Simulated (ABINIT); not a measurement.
# AlPt3 (Pm-3m) in ABINIT: a series of runs

The runs below take AlPt3 through equation of state, with LDA, PBEsol.

Program: ABINIT 10.8.3 (patched build). These are calculated values, not measurements. Logs are shortened: lines on timing, memory, paths and dates and some standing lists are left out, and cuts for length are marked. The log counts tension as positive stress, the text compression.

## (1) The structure

The structure is cubic, space group Pm-3m (No. 221). Conventional cell: a = 3.890 Å, b = 3.890 Å, c = 3.890 Å, α = 90.00°, β = 90.00°, γ = 90.00°. Around Pt (site symmetry 4/mmm) lie 8 Pt at 2.75 Å and 4 Al at 2.75 Å. Al (site symmetry m-3m) has 12 Pt at 2.75 Å as nearest neighbours.

The cell comes from a database or a generator and needn't be the stable form of this composition.

## (2) Equation of state, LDA

run.abi reads:

```
# Datasets: one volume each
ndtset 7
getwfk -1
scalecart1 3*0.9795861087
scalecart2 3*0.9864848297
scalecart3 3*0.9932883884
scalecart4 3*1.0000000000
scalecart5 3*1.0066227096
scalecart6 3*1.0131594038
scalecart7 3*1.0196128224

# Pseudopotentials
pp_dirpath "./"
pseudos "Pt.LDA_PW-JTH.xml, Al.LDA_PW-JTH.xml"

# Structure
acell 3*1.0 Angstrom
rprim
     3.8899317400     0.0000000000     0.0000000000
     0.0000000000     3.8899317400     0.0000000000
     0.0000000000     0.0000000000     3.8899317400
ntypat 2
znucl 78 13
natom 4
typat 1 1 1 2
xred
     0.5000000000     0.0000000000     0.5000000000
     0.5000000000     0.5000000000     0.0000000000
     0.0000000000     0.5000000000     0.5000000000
     0.0000000000     0.0000000000     0.0000000000

# Plane-wave basis
ecut 16.0
pawecutdg 32.0

# k points
kptopt 1
ngkpt 7 7 7
nshiftk 1
shiftk 0.0 0.0 0.0

# Exchange and correlation
ixc 7

# Bands and occupations
nband 21
occopt 3
tsmear 0.05 eV

# SCF cycle
nstep 100
tolvrs 1.0e-9

# Output
iomode 3
prtwf 1
prtden 0
prteig 0
prtebands 0
enunit 2
```

Potentials or basis: JTH PAW LDA v2.0.

Command:

```sh
$ abinit run.abi > log 2>&1
```

run.abo:

```text
.Version 10.8.3 of ABINIT
 DATASET    1 : space group Pm -3 m (#221); Bravais cP (primitive cubic)
================================================================================
 Values of the parameters that define the memory need for DATASET  1.
     intxc =       0    ionmov =       0      iscf =      17    lmnmax =      18
     lnmax =       6     mgfft =      27  mpssoang =       3    mqgrid =    3001
     natom =       4  nloc_mem =       2    nspden =       1   nspinor =       1
    nsppol =       1      nsym =      48    n1xccc =       1    ntypat =       2
    occopt =       3   xclevel =       1
       mpw =        1153          nfft =       19683          nkpt =          20
 PAW method is used; the additional fine FFT grid is defined by:
   mgfftf=        40    nfftf =     64000
================================================================================
================================================================================
[... 71 lines left out ...]
 DATASET    7 : space group Pm -3 m (#221); Bravais cP (primitive cubic)
================================================================================
 Values of the parameters that define the memory need for DATASET  7.
     intxc =       0    ionmov =       0      iscf =      17    lmnmax =      18
     lnmax =       6     mgfft =      30  mpssoang =       3    mqgrid =    3001
     natom =       4  nloc_mem =       2    nspden =       1   nspinor =       1
    nsppol =       1      nsym =      48    n1xccc =       1    ntypat =       2
    occopt =       3   xclevel =       1
       mpw =        1301          nfft =       27000          nkpt =          20
 PAW method is used; the additional fine FFT grid is defined by:
   mgfftf=        40    nfftf =     64000
================================================================================
================================================================================

--------------------------------------------------------------------------------
------------- Echo of variables that govern the present computation ------------
--------------------------------------------------------------------------------
 -outvars: echo values of preprocessed input variables --------
            acell      1.8897261259E+00  1.8897261259E+00  1.8897261259E+00 Bohr
              amu      1.95080000E+02  2.69815390E+01
             ecut      1.60000000E+01 Hartree
           enunit           2
           getwfk          -1
              ixc           7
           jdtset        1    2    3    4    5    6    7
         kptrlatt        7    0    0      0    7    0      0    0    7
          kptrlen1     5.04059153E+01
          kptrlen2     5.07608983E+01
          kptrlen3     5.11109845E+01
          kptrlen4     5.14563395E+01
          kptrlen5     5.17971199E+01
          kptrlen6     5.21334742E+01
          kptrlen7     5.24655435E+01
            natom           4
            nband          21
           ndtset           7
            ngfft1         27      27      27
            ngfft2         30      30      30
            ngfft3         30      30      30
            ngfft4         30      30      30
            ngfft5         30      30      30
            ngfft6         30      30      30
            ngfft7         30      30      30
          ngfftdg          40      40      40
             nkpt          20
            nstep         100
             nsym          48
           ntypat           2
           occopt           3
        pawecutdg      3.20000000E+01 Hartree
           prtden           0
        prtebands           0
           prteig           0
            rprim1     3.8105230963E+00  0.0000000000E+00  0.0000000000E+00
                       0.0000000000E+00  3.8105230963E+00  0.0000000000E+00
                       0.0000000000E+00  0.0000000000E+00  3.8105230963E+00
            rprim2     3.8373586501E+00  0.0000000000E+00  0.0000000000E+00
                       0.0000000000E+00  3.8373586501E+00  0.0000000000E+00
                       0.0000000000E+00  0.0000000000E+00  3.8373586501E+00
            rprim3     3.8638240290E+00  0.0000000000E+00  0.0000000000E+00
                       0.0000000000E+00  3.8638240290E+00  0.0000000000E+00
                       0.0000000000E+00  0.0000000000E+00  3.8638240290E+00
            rprim4     3.8899317400E+00  0.0000000000E+00  0.0000000000E+00
                       0.0000000000E+00  3.8899317400E+00  0.0000000000E+00
                       0.0000000000E+00  0.0000000000E+00  3.8899317400E+00
            rprim5     3.9156936283E+00  0.0000000000E+00  0.0000000000E+00
                       0.0000000000E+00  3.9156936283E+00  0.0000000000E+00
                       0.0000000000E+00  0.0000000000E+00  3.9156936283E+00
            rprim6     3.9411209225E+00  0.0000000000E+00  0.0000000000E+00
                       0.0000000000E+00  3.9411209225E+00  0.0000000000E+00
                       0.0000000000E+00  0.0000000000E+00  3.9411209225E+00
            rprim7     3.9662242804E+00  0.0000000000E+00  0.0000000000E+00
                       0.0000000000E+00  3.9662242804E+00  0.0000000000E+00
                       0.0000000000E+00  0.0000000000E+00  3.9662242804E+00
          spgroup         221
           tolvrs      1.00000000E-09
           tsmear      1.83746611E-03 Hartree
            typat      1  1  1  2
           useylm           1
           xangst1     1.9052615481E+00  0.0000000000E+00  1.9052615481E+00
                       1.9052615481E+00  1.9052615481E+00  0.0000000000E+00
                       0.0000000000E+00  1.9052615481E+00  1.9052615481E+00
                       0.0000000000E+00  0.0000000000E+00  0.0000000000E+00
           xangst2     1.9186793250E+00  0.0000000000E+00  1.9186793250E+00
                       1.9186793250E+00  1.9186793250E+00  0.0000000000E+00
                       0.0000000000E+00  1.9186793250E+00  1.9186793250E+00
                       0.0000000000E+00  0.0000000000E+00  0.0000000000E+00
           xangst3     1.9319120145E+00  0.0000000000E+00  1.9319120145E+00
                       1.9319120145E+00  1.9319120145E+00  0.0000000000E+00
                       0.0000000000E+00  1.9319120145E+00  1.9319120145E+00
                       0.0000000000E+00  0.0000000000E+00  0.0000000000E+00
           xangst4     1.9449658700E+00  0.0000000000E+00  1.9449658700E+00
                       1.9449658700E+00  1.9449658700E+00  0.0000000000E+00
                       0.0000000000E+00  1.9449658700E+00  1.9449658700E+00
                       0.0000000000E+00  0.0000000000E+00  0.0000000000E+00
           xangst5     1.9578468141E+00  0.0000000000E+00  1.9578468141E+00
[... 24 lines left out ...]
                       3.6754528185E+00  3.6754528185E+00  0.0000000000E+00
                       0.0000000000E+00  3.6754528185E+00  3.6754528185E+00
                       0.0000000000E+00  0.0000000000E+00  0.0000000000E+00
            xcart5     3.6997942752E+00  0.0000000000E+00  3.6997942752E+00
                       3.6997942752E+00  3.6997942752E+00  0.0000000000E+00
                       0.0000000000E+00  3.6997942752E+00  3.6997942752E+00
                       0.0000000000E+00  0.0000000000E+00  0.0000000000E+00
            xcart6     3.7238195863E+00  0.0000000000E+00  3.7238195863E+00
                       3.7238195863E+00  3.7238195863E+00  0.0000000000E+00
                       0.0000000000E+00  3.7238195863E+00  3.7238195863E+00
                       0.0000000000E+00  0.0000000000E+00  0.0000000000E+00
            xcart7     3.7475388219E+00  0.0000000000E+00  3.7475388219E+00
                       3.7475388219E+00  3.7475388219E+00  0.0000000000E+00
                       0.0000000000E+00  3.7475388219E+00  3.7475388219E+00
                       0.0000000000E+00  0.0000000000E+00  0.0000000000E+00
             xred      5.0000000000E-01  0.0000000000E+00  5.0000000000E-01
                       5.0000000000E-01  5.0000000000E-01  0.0000000000E+00
                       0.0000000000E+00  5.0000000000E-01  5.0000000000E-01
                       0.0000000000E+00  0.0000000000E+00  0.0000000000E+00
            znucl       78.00000   13.00000

================================================================================

 chkinp: Checking input parameters for consistency, jdtset=   1.

 chkinp: Checking input parameters for consistency, jdtset=   2.
[... 40 lines left out ...]
 getcut: wavevector=  0.0000  0.0000  0.0000  ngfft=  40  40  40
         ecut(hartree)=     32.000   => boxcut(ratio)=   2.18141

--- Pseudopotential description ------------------------------------------------
- pspini: atom type   1  psp file is ./Pt.LDA_PW-JTH.xml
 Pseudopotential format is: paw10
 basis_size (lnmax)=  6 (lmn_size= 18), orbitals=   0   0   1   1   2   2
 Spheres core radius: rc_sph= 2.51621648
 Shapefunction is SIN type: shapef(r)=[sin(pi*r/rshp)/(pi*r/rshp)]**2
 Radius for shape functions =  2.25451594
 Compensation charge density is not taken into account in XC energy/potential

- pspini: atom type   2  psp file is ./Al.LDA_PW-JTH.xml
 Pseudopotential format is: paw10
 basis_size (lnmax)=  4 (lmn_size=  8), orbitals=   0   0   1   1
 Spheres core radius: rc_sph= 1.90363307
 Shapefunction is SIN type: shapef(r)=[sin(pi*r/rshp)/(pi*r/rshp)]**2
 Radius for shape functions =  1.60786206
 Compensation charge density is not taken into account in XC energy/potential

   2.88541686E+03                                ecore*ucvol(ha*bohr**3)
--------------------------------------------------------------------------------

[... 1526 lines left out ...]
-Cartesian components of stress tensor (GPa)         [Pressure= -1.9033E+01 GPa]
- sigma(1 1)=  1.90326616E+01  sigma(3 2)=  0.00000000E+00
- sigma(2 2)=  1.90326616E+01  sigma(3 1)=  0.00000000E+00
- sigma(3 3)=  1.90326616E+01  sigma(2 1)=  0.00000000E+00

== END DATASET(S) ==============================================================
================================================================================

 -outvars: echo values of variables after computation  --------
            acell      1.8897261259E+00  1.8897261259E+00  1.8897261259E+00 Bohr
           etotal1    -8.3800807645E+01
           etotal2    -8.3802478897E+01
           etotal3    -8.3802533298E+01
           etotal4    -8.3801166720E+01
           etotal5    -8.3798543472E+01
           etotal6    -8.3794825771E+01
           etotal7    -8.3790148291E+01
            fcart1    -0.0000000000E+00 -0.0000000000E+00 -0.0000000000E+00
                      -0.0000000000E+00 -0.0000000000E+00 -0.0000000000E+00
                      -0.0000000000E+00 -0.0000000000E+00 -0.0000000000E+00
                      -0.0000000000E+00 -0.0000000000E+00 -0.0000000000E+00
            fcart2    -0.0000000000E+00 -0.0000000000E+00 -0.0000000000E+00
                      -0.0000000000E+00 -0.0000000000E+00 -0.0000000000E+00
                      -0.0000000000E+00 -0.0000000000E+00 -0.0000000000E+00
                      -0.0000000000E+00 -0.0000000000E+00 -0.0000000000E+00
            fcart3    -0.0000000000E+00 -0.0000000000E+00 -0.0000000000E+00
                      -0.0000000000E+00 -0.0000000000E+00 -0.0000000000E+00
[... 66 lines left out ...]
                       1.9449658700E+00  1.9449658700E+00  0.0000000000E+00
                       0.0000000000E+00  1.9449658700E+00  1.9449658700E+00
                       0.0000000000E+00  0.0000000000E+00  0.0000000000E+00
           xangst5     1.9578468141E+00  0.0000000000E+00  1.9578468141E+00
                       1.9578468141E+00  1.9578468141E+00  0.0000000000E+00
                       0.0000000000E+00  1.9578468141E+00  1.9578468141E+00
                       0.0000000000E+00  0.0000000000E+00  0.0000000000E+00
           xangst6     1.9705604613E+00  0.0000000000E+00  1.9705604613E+00
                       1.9705604613E+00  1.9705604613E+00  0.0000000000E+00
                       0.0000000000E+00  1.9705604613E+00  1.9705604613E+00
                       0.0000000000E+00  0.0000000000E+00  0.0000000000E+00
           xangst7     1.9831121402E+00  0.0000000000E+00  1.9831121402E+00
                       1.9831121402E+00  1.9831121402E+00  0.0000000000E+00
                       0.0000000000E+00  1.9831121402E+00  1.9831121402E+00
                       0.0000000000E+00  0.0000000000E+00  0.0000000000E+00
             xred      5.0000000000E-01  0.0000000000E+00  5.0000000000E-01
                       5.0000000000E-01  5.0000000000E-01  0.0000000000E+00
                       0.0000000000E+00  5.0000000000E-01  5.0000000000E-01
                       0.0000000000E+00  0.0000000000E+00  0.0000000000E+00
 Calculation completed.
```

It took 2.9 min on 1 thread of Intel Xeon Platinum 8488C (Sapphire Rapids), shared host; peak memory 0.13 GiB.

What came out:

* Equilibrium volume: 14.28 Å³/atom
* Bulk modulus: 271 GPa
* Pressure derivative of the bulk modulus: 5.3

Energy against volume, from the lowest point:
```
volume (Å³/atom)  energy (meV/atom)
          13.832              11.74
          14.127               0.37
          14.421               0.00
          14.715               9.30
          15.009              27.14
          15.304              52.43
          15.598              84.25
```

Caveat: pressures at fixed basis lie under the slope of the energies. Spin-orbit coupling is left out, which matters for the levels of Pt.

[end of part 1 of 2]
